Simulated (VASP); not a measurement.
GaP, 4 atoms in the cell. It takes space group P6_3mc (No. 186, hexagonal). The conventional cell has a = 3.842 Å, b = 3.842 Å, c = 6.333 Å, α = 90.00°, β = 90.00°, γ = 120.00°. Around Ga (site symmetry 3m) lie 4 P at 2.36 to 2.37 Å. Around P (site symmetry 3m) lie 4 Ga at 2.36 to 2.37 Å. Measurements of this composition are mostly on another form, of space group No. 216.

```yaml
Program: VASP 6.6.1
Task: single point
Functional: PBEsol
Potentials_or_basis: VASP PAW PBE potentials, release 64 (Ga_d, P)
Cutoff: 520 eV
k_mesh: 8 × 8 × 4
Occupations: fermi-dirac, width 0.05 eV
Spin: no spin polarisation
Ladder: free
Further_INCAR_settings: ALGO = Normal; EDIFF = 1e-07; NBANDS = 26
```

Potentials or basis: VASP PAW PBE potentials, release 64 (Ga_d, P).

Command:

```bash
$ cat potpaw_PBE.64/Ga_d/POTCAR potpaw_PBE.64/P/POTCAR > POTCAR
$ mpirun -np 1 vasp_std > vasp.out
```

Hardware: 1 thread of Intel(R) Xeon(R) 6975P-C (Granite Rapids), with other jobs on the host.

Question: How long does it take, and how much memory?

Answer: Run time: 34 s on 1 thread of Intel(R) Xeon(R) 6975P-C (Granite Rapids) (shared host), peak memory 0.21 GiB. Counts: scf iterations 15, k points 30.
